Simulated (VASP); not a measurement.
A run of VASP 6.6.1 is set up as follows.

The input INCAR:

```
SYSTEM = RbCl
  PREC = Accurate
  ENCUT = 520
  EDIFF = 1E-7
  ISMEAR = 0
  SIGMA = 0.05
  LREAL = .FALSE.
  LASPH = .TRUE.
  NELM = 60
  ALGO = Normal
  ISIF = 2
  LWAVE = .FALSE.
  LCHARG = .TRUE.
  GGA = PS
  LELF = .TRUE.
  LVHAR = .TRUE.
  NBANDS = 15
```

File KPOINTS:

```
Automatic mesh
0
G
  8 8 8
  0 0 0
```

The input POSCAR:

```
RbCl
1.0
   -0.3909901800      3.1335607211      3.1335607211
    3.1335607211     -0.3909901800      3.1335607211
    3.1335607211      3.1335607211     -0.3909901800
Rb Cl
1 1
Direct
    0.0000000000      0.0000000000      0.0000000000
    0.5000000000      0.5000000000      0.5000000000
```

Potentials or basis: VASP PAW PBE potentials, release 64 (Rb_sv, Cl).

Launch:

```sh
$ cat potpaw_PBE.64/Rb_sv/POTCAR potpaw_PBE.64/Cl/POTCAR > POTCAR
$ mpirun -np 1 vasp_std > vasp.out
```

Task: Predict the pressure.

Result: -0.9 GPa.

Task: What does it give for the band gap on the k mesh?

Result: 4.54 eV, direct.

Stress tensor (GPa, compression positive):
```
-0.86  0.44  0.44
 0.44 -0.86  0.44
 0.44  0.44 -0.86
```

Caveat: the PAW data sets were made with another functional, which shifts forces and pressure a little. A k mesh can miss the band edges.

The PBEsol single point behind this (2 atoms in its input) took 64 s (wall time) on one MPI rank of Intel Xeon 6975P-C (Granite Rapids). The host was shared with other jobs.
